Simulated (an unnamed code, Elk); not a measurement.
# Bands of Nb

```
Nb
1.0
    -1.66395    1.66395    1.66395
     1.66395   -1.66395    1.66395
     1.66395    1.66395   -1.66395
Nb
1
Direct
  0.00000 0.00000 0.00000
```

The cell is COD entry 4111969, as deposited and not checked against the literature; nothing was relaxed. It differs from other determinations.

The calculation used Elk 11.2.3 with local patches, DFT, PBE, all-electron APW+lo, Dirac cores, scalar-relativistic bands with second-variational spin-orbit coupling.

Sampling and basis: a Γ-centred 14×14×14 k mesh, Fermi–Dirac smearing of 0.0544 eV, R·Kmax = 8 on the mean sphere radius, lmax = 10, no spin polarisation; the unnamed code's LAPW agrees with Elk's plain run of this crystal in finding no gap (where the two part, Elk's levels and gaps are left out); second-variational spin–orbit splittings of p shells run somewhat low.

Points in fractions of the reciprocal vectors of this cell: Γ (0, 0, 0), H (0.5, -0.5, 0.5), N (0, 0, 0.5), P (0.25, 0.25, 0.25). The path joins them by straight lines in the order Γ–H–N–Γ–P–H–P–N; legs that retrace an earlier one aren't tabulated. Energies are in eV from the Fermi level.

Task: Metal or insulator at this level of theory?

Result: No gap opens: metallic or semimetallic.

Task: Tabulate bands 8 to 15, counted from the lowest band of the run, along the path.

Result: 
```tsv
k (1/Å)	point	band 8	band 9	band 10	band 11	band 12	band 13	band 14	band 15
0.00	Γ	-29.04	-5.88	-5.88	0.32	0.32	0.32	0.32	0.43
0.38		-29.13	-5.11	-5.11	0.27	0.27	0.34	0.34	0.72
0.76		-29.35	-3.31	-3.31	0.00	0.00	0.49	0.49	0.59
1.13		-29.63	-2.20	-2.20	-1.92	-1.92	1.52	1.52	1.65
1.51		-29.87	-3.18	-3.18	-2.99	-2.99	3.50	3.50	3.65
1.89	H	-29.95	-3.61	-3.61	-3.61	-3.61	5.39	5.39	5.39
2.22		-29.86	-3.25	-3.25	-3.12	-3.12	3.40	3.40	3.68
2.56		-29.60	-2.68	-2.68	-1.74	-1.74	0.80	0.80	1.72
2.89		-29.33	-3.18	-3.18	-0.98	-0.98	0.32	0.32	2.23
3.22	N	-29.22	-3.64	-3.64	-1.61	-1.61	2.18	2.18	3.21
3.56		-29.19	-3.52	-3.52	-1.37	-1.37	0.90	0.90	3.14
3.89		-29.14	-3.97	-3.97	-0.74	-0.74	-0.11	-0.11	2.61
4.22		-29.07	-5.28	-5.28	0.00	0.00	0.24	0.24	0.96
4.56	Γ	-29.04	-5.88	-5.88	0.32	0.32	0.32	0.32	0.43
4.97		-29.08	-5.00	-5.00	-0.11	-0.11	-0.09	-0.09	1.43
5.38		-29.21	-3.00	-3.00	-1.09	-1.09	-1.07	-1.07	3.19
5.78		-29.44	-1.51	-1.51	-1.44	-1.44	-1.11	-1.11	3.74
6.19	P	-29.72	-1.18	-1.18	-1.05	-1.05	-1.05	-1.05	4.00
6.60		-29.45	-2.13	-2.13	-0.79	-0.79	-0.71	-0.71	3.71
7.01		-29.49	-1.58	-1.58	-1.53	-1.53	-1.23	-1.23	3.67
7.42		-29.80	-2.99	-2.99	-2.97	-2.97	2.11	2.11	4.61
7.83	H	-29.95	-3.61	-3.61	-3.61	-3.61	5.39	5.39	5.39
9.46	P	-29.72	-1.18	-1.18	-1.05	-1.05	-1.05	-1.05	4.00
9.78		-29.50	-1.86	-1.86	-1.57	-1.57	-0.09	-0.09	3.77
10.09		-29.30	-3.10	-3.10	-1.64	-1.64	1.28	1.28	3.38
10.41	N	-29.22	-3.64	-3.64	-1.61	-1.61	2.18	2.18	3.21
```

Wall-clock: unnamed code, 8.2 s, on one thread (processor not recorded). Time covers all that its run computed. The unnamed code was a development build.
